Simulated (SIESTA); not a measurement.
**BaFeO3: equation of state with PBEsol**

BaFeO3:

```xyz
5
Lattice="4.0200 0.0000 0.0000 0.0000 4.0200 0.0000 0.0000 0.0000 4.0200" Properties=species:S:1:pos:R:3 pbc="T T T"
Ba    0.0000    0.0000    0.0000
Fe    2.0100    2.0100    2.0100
O     2.0100    0.0000    2.0100
O     0.0000    2.0100    2.0100
O     2.0100    2.0100    0.0000
```

```yaml
Program: SIESTA 5.4.2
Task: equation of state
Functional: PBEsol
Potentials_or_basis: PseudoDojo 0.4 standard (PBEsol files)
Basis: DZP (energy shift 0.003 Ry; two zetas on semicore shells; d shell added on Ba)
Grid_cutoff: 800 Ry
Energy_shift: 0.003 Ry
k_mesh: 5 × 5 × 5
Occupations: fermi-dirac, width 0.05 eV
Spin: collinear spin, ferromagnetic start
Starting_moments: "[0.0, 3.0, 0.0, 0.0, 0.0] μB"
```

```json
{
 "Equilibrium volume": "12.02 Å³/atom (rough: see the caveat)",
 "Bulk modulus": "168 GPa (rough)"
}
```

Energy against volume, from the lowest point:
| volume (Å³/atom) | energy (meV/atom) |
| --- | --- |
| 12.213 | 0.00 |
| 12.473 | 6.87 |
| 12.733 | 18.31 |
| 12.993 | 33.89 |
| 13.253 | 53.10 |
| 13.513 | 75.48 |
| 13.773 | 100.46 |

All runs of the series together: 22 min on 1 thread of Arm Neoverse V2, on a shared host.

Caveat: this set's barium file shifts pressures by up to 1 GPa against other sets; the minimum lies near or beyond the end of the volumes run; short orbitals over semicore shells can move pressures by several GPa; the basis of atomic orbitals isn't converged, which shifts pressures, moduli and gaps. The run has no spin-orbit coupling, so splittings on Ba are missing.
